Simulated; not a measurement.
## ³⁷Cl NMR of the central transition in RbAlCl4

Cell: a Materials Project structure (computed, not necessarily an observed phase).

Space group Pnma (No. 62); a = 11.2379, b = 7.0391, c = 9.2777 Å.

| site | Wyckoff | site symmetry | x | y | z |
| --- | --- | --- | --- | --- | --- |
| Rb | 4c | .m. | 0.1812 | 0.2500 | 0.6611 |
| Al | 4c | .m. | 0.0633 | 0.2500 | 0.1917 |
| Cl9 | 4c | .m. | 0.3902 | 0.2500 | 0.4030 |
| Cl13 | 4c | .m. | 0.2028 | 0.2500 | 0.0353 |
| Cl17 | 8d | 1 | 0.0824 | 0.0027 | 0.3254 |

One atom of each set is listed.

Level of theory: DFT, PBE, plane waves and PAW, scalar-relativistic, 420 eV cutoff, Γ-centred 3×4×3 k-points, Fermi–Dirac smearing 0.02 eV.

³⁷Cl has I = 3/2 and Q = -63.93 mb (Pyykkö 2018); at 11.7 T its Larmor frequency is ν₀ = 40.7 MHz. Only the quadrupole interaction is simulated: positions count from each site's isotropic chemical shift, and shift anisotropy, dipolar and J coupling are left out.

Q: Simulate the second-order pattern (static powder, Gaussian broadening 40 kHz) of site Cl9 (1 Al at 2.13 Å).

A: The calculation gives C_Q = -19.7 MHz and η = 0.03, so ν_Q = 9.86 MHz and the centre of gravity lies at -5874 ppm (-239 kHz).

offset (kHz), height and a bar:
```
   -900.7          0 
   -854.3          5 ##
   -807.9         67 ####################
   -761.6        100 ##############################
   -715.2         65 ####################
   -668.9         51 ###############
   -622.5         44 #############
   -576.1         39 ############
   -529.8         36 ###########
   -483.4         34 ##########
   -437.1         32 ##########
   -390.7         31 #########
   -344.3         30 #########
   -298.0         29 #########
   -251.6         29 #########
   -205.3         28 #########
   -158.9         28 ########
   -112.5         28 ########
    -66.2         28 ########
    -19.8         27 ########
     26.5         22 #######
     72.9         23 #######
    119.3         24 #######
    165.6         25 #######
    212.0         27 ########
    258.4         30 #########
    304.7         34 ##########
    351.1         41 ############
    397.4         61 ##################
    443.8         73 ######################
    490.2          7 ##
    536.5          0
```

At Cl9 V_zz points along its bond to Al (within 1°).

With ν_Q/ν₀ up to 0.24, terms beyond second order are no longer negligible.

Timing: the run behind this (24 atoms in its input) needed 2 min on one thread of Arm Neoverse V1. Launch command: `dft run input.yaml --threads 1 --pin off --max-ram 2560MiB --backend cpu --events-out ev --progress --plain --runs-dir out`. The host was shared with other jobs. The program was a development build.
